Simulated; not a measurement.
A first try at a charge-density difference against the sublattices of HfPd, space group Cmcm, using the program's Python interface.

`drho_hfpd.py`:
```python
"""Density of HfPd less that of its sublattices."""

import dft
import numpy as np

VECTORS = np.array([
    [0.984279, -3.08942, 0.0],
    [0.984279, 3.08942, 0.0],
    [0.0, 0.0, 2.6091],
])
SITES = [
    ("Hf", (0.857488, 0.142512, 0.75)),
    ("Hf", (0.142512, 0.857488, 0.25)),
    ("Pd", (0.589154, 0.410846, 0.75)),
    ("Pd", (0.410846, 0.589154, 0.25)),
]


def on_lattice(cell):
    crystal = dft.Crystal(lattice=dft.Lattice.of(cell))
    for symbol, position in SITES:
        crystal = crystal.atom(symbol, position)
    return crystal


def main() -> None:
    # one cutoff and one grid for all runs, so that the fields can be subtracted
    def solve(crystal):
        return (
            crystal.calculation()
            .functional(dft.Functional.LDA)
            .occupations("fermi_dirac", width=0.1)
            .scf(max_iterations=70)
            .basis(460, grid_basis="typed")
            .kpoints(12, 12, 9)
            .density()
            .run(threads=1)
        )


    whole = solve(on_lattice(VECTORS))
    difference = whole.density().channels[0].density_e_per_ang3.copy()
    binding = whole.report["free_energy_ev"]
    for element in ["Hf", "Pd"]:
        part = dft.Crystal(lattice=dft.Lattice.of(VECTORS))
        for symbol, position in SITES:
            if symbol == element:
                part = part.atom(symbol, position)
        alone = solve(part)
        difference -= alone.density().channels[0].density_e_per_ang3
        binding -= alone.report["free_energy_ev"]
        print(f"{element} sublattice: {alone.report['n_electrons']:g} electrons, {alone.report['n_iterations']} iterations")

    voxel = abs(np.linalg.det(VECTORS)) / difference.size
    print(f"energy of the crystal less its unpolarised sublattices: {binding / len(SITES):.4f} eV/atom")
    print(f"net charge of the difference {difference.sum() * voxel:.5f} e, charge rearranged {0.5 * np.abs(difference).sum() * voxel:.3f} e")
    print(f"extremes {difference.min():.4f} and {difference.max():.4f} e/A^3")
    for (symbol, position) in SITES:
        index = tuple(int(round(p * n)) % n for p, n in zip(position, difference.shape))
        print(f"  change of the pseudo-density at the grid point nearest {symbol}: {difference[index]:+.4f} e/A^3")


if __name__ == "__main__":
    main()
```

```console
$ python drho_hfpd.py
Hf sublattice: 52 electrons, 9 iterations
Pd sublattice: 36 electrons, 6 iterations
energy of the crystal less its unpolarised sublattices: 55.2905 eV/atom
net charge of the difference -0.00000 e, charge rearranged 0.943 e
extremes -0.2606 and 0.7820 e/A^3
  change of the pseudo-density at the grid point nearest Hf: +0.7218 e/A^3
  change of the pseudo-density at the grid point nearest Hf: +0.7218 e/A^3
  change of the pseudo-density at the grid point nearest Pd: +0.6198 e/A^3
  change of the pseudo-density at the grid point nearest Pd: +0.6198 e/A^3
```

No error stopped it. What is wrong with the input all the same?

The fault: the cell is far too small. Mended:

```diff
--- before
+++ after
@@ -6,5 +6,5 @@
 VECTORS = np.array([
-    [0.984279, -3.08942, 0.0],
-    [0.984279, 3.08942, 0.0],
-    [0.0, 0.0, 2.6091],
+    [1.640465, -5.149033, 0.0],
+    [1.640465, 5.149033, 0.0],
+    [0.0, 0.0, 4.3485],
 ])
@@ -34,3 +34,3 @@
             .basis(460, grid_basis="typed")
-            .kpoints(12, 12, 9)
+            .kpoints(7, 7, 5)
             .density()
```

After the fix:

```console
$ python drho_hfpd.py
Hf sublattice: 52 electrons, 8 iterations
Pd sublattice: 36 electrons, 7 iterations
energy of the crystal less its unpolarised sublattices: -2.9284 eV/atom
net charge of the difference 0.00000 e, charge rearranged 1.253 e
extremes -0.2442 and 0.1179 e/A^3
  change of the pseudo-density at the grid point nearest Hf: -0.0236 e/A^3
  change of the pseudo-density at the grid point nearest Hf: -0.0236 e/A^3
  change of the pseudo-density at the grid point nearest Pd: +0.0694 e/A^3
  change of the pseudo-density at the grid point nearest Pd: +0.0694 e/A^3
```

The mesh is modest for a metal, so energies can be off by several to tens of meV an atom and pressures by half a GPa or more; differences at equal mesh fare better. Spin-orbit coupling, which matters for elements this heavy, is left out. The fields are valence quantities on the plane-wave grid; their values near the nuclei depend on the potentials. The structure comes from a database of computed cells and needn't be a stable or known phase. Charge moved counts every rearrangement, bonding and polarisation too, and is no transfer between atoms; the bare sublattices are artificial references. Values near the nuclei depend on the potentials. Timing: 14 s on 1 thread of AMD EPYC 7R43 64-Core Processor (Zen 3), on a shared host, peak memory 0.53 GiB.
